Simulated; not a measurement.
A run of the program is set up as follows.

File input.yaml:

```yaml
crystal:
  lattice:
    - [5.782, 0.0, 0.0]
    - [0.0, 3.481, 0.0]
    - [0.0, 0.0, 6.259]
  atoms:
    - { symbol: Pd, position: [0.495, 0.75, 0.334] }
    - { symbol: Pd, position: [0.505, 0.25, 0.666] }
    - { symbol: Pd, position: [0.005, 0.25, 0.834] }
    - { symbol: Pd, position: [0.995, 0.75, 0.166] }
    - { symbol: Ge, position: [0.31, 0.75, 0.925] }
    - { symbol: Ge, position: [0.69, 0.25, 0.075] }
    - { symbol: Ge, position: [0.19, 0.25, 0.425] }
    - { symbol: Ge, position: [0.81, 0.75, 0.575] }
hamiltonian:
  xc: pbesol
  pseudopotentials: { kind: paw }
kpoints:
  mp_grid: { grid: [5, 8, 5] }
scf:
  occupations: { method: fermi_dirac, width: 0.05 }
output:
  forces: true
  stress: true
  eigenvalues: true
```

Potentials or basis: built-in PAW.

Run with:

```bash
$ dft run input.yaml --threads 4 --pin off --max-ram 11264MiB --backend cpu --events-out ev --progress --plain --runs-dir out
```

Q: Predict the pressure.

A: 3.8 GPa.

Q: Predict the largest force.

A: 2.252 eV/Å.

Q: Estimate the band gap on the k mesh.

A: None (metal or under the smearing width).

Stress tensor (GPa, compression positive):
```
4.82 0.00 0.00
0.00 2.33 0.00
0.00 0.00 4.39
```

Caveat: the PAW data sets come from PBE, with cores solved anew for the run's functional, which leaves a small shift of forces and pressure; forces of over 1 eV/Å show positions far from the minimum, so gaps and moduli don't describe the material at rest.

Time and hardware: the PBEsol single point behind this (8 atoms in its input) took 4 s of wall time on 4 threads of Intel Xeon 6975P-C (Granite Rapids), with a peak memory of 0.78 GiB. The host was shared, and the program was a development build.
